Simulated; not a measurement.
Ge:

```xyz
12
Lattice="5.9300 0.0000 0.0000 0.0000 5.9300 0.0000 0.0000 0.0000 6.9800" Properties=species:S:1:pos:R:3 pbc="T T T"
Ge    2.2237    0.9885    5.2350
Ge    1.9765    5.1887    3.4900
Ge    3.7062    4.9415    1.7450
Ge    3.9535    0.7412    0.0000
Ge    5.1887    1.9765    3.4900
Ge    4.9415    3.7062    5.2350
Ge    0.7412    3.9535    0.0000
Ge    0.9885    2.2237    1.7450
Ge    3.4097    2.5202    1.7450
Ge    5.4852    5.4852    3.4900
Ge    2.5202    3.4097    5.2350
Ge    0.4447    0.4447    0.0000
```

This isn't the form of Ge at room conditions, which is diamond.

```yaml
Program: an electronic-structure code
Task: relaxation of cell and atoms
Functional: BLYP
Potentials_or_basis: built-in PAW
Cutoff: "420 eV (not typed: the program's choice for these potentials)"
k_mesh: 5 × 5 × 4
Occupations: fermi-dirac, width 0.05 eV
Spin: no spin polarisation
```

At the start: volume 20.45 Å³/atom.

Task: Where does the relaxation end?

Result: It ends after 8 steps and the volume is 23.65 Å³/atom (+15.6 %); space group P4_32_12 (No. 96, to 0.05 Å).

The path:
| step | energy change (eV) | largest force (eV/Å) | volume (Å³) |
| --- | --- | --- | --- |
| 1 | 0.0000 | 0.9056 | 245.45 |
| 2 | -0.9634 | 0.1944 | 274.45 |
| 3 | -1.0246 | 0.0556 | 281.06 |
| 4 | -1.0295 | 0.0206 | 282.96 |
| 5 | -1.0301 | 0.0022 | 283.15 |
| 6 | -1.0433 | 0.0025 | 283.15 |
| 7 | -1.0434 | 0.0026 | 283.75 |
| 8 | -1.0436 | 0.0026 | 283.75 |

Final structure:
```
Ge
1.0
     6.17561    0.00000    0.00000
     0.00000    6.17561    0.00000
     0.00000    0.00000    7.43994
Ge
12
Direct
  0.37249 0.16817 0.76000
  0.33183 0.87249 0.51000
  0.62751 0.83183 0.26000
  0.66817 0.12751 0.01000
  0.87249 0.33183 0.49000
  0.83183 0.62751 0.74000
  0.12751 0.66817 0.99000
  0.16817 0.37249 0.24000
  0.58322 0.41678 0.25000
  0.91678 0.91678 0.50000
  0.41678 0.58322 0.75000
  0.08322 0.08322 0.00000
```

Caveat: the volume moved by over 15 %; the plane-wave basis is chosen anew once the cell has moved, so the energies of steps on either side of that aren't comparable; the PAW data sets come from PBE, with cores solved anew for the run's functional, which leaves a small shift of forces and pressure.

The BLYP cell relaxation behind this (12 atoms in its input) took 2.3 min (wall time) on 4 threads of Arm Neoverse V1, with a peak memory of 1.1 GiB. Launch command: `dft run input.yaml --threads 4 --pin off --max-ram 11264MiB --backend cpu --events-out ev --progress --plain --runs-dir out`. The host was shared, so the time is rough. The program was a development build.
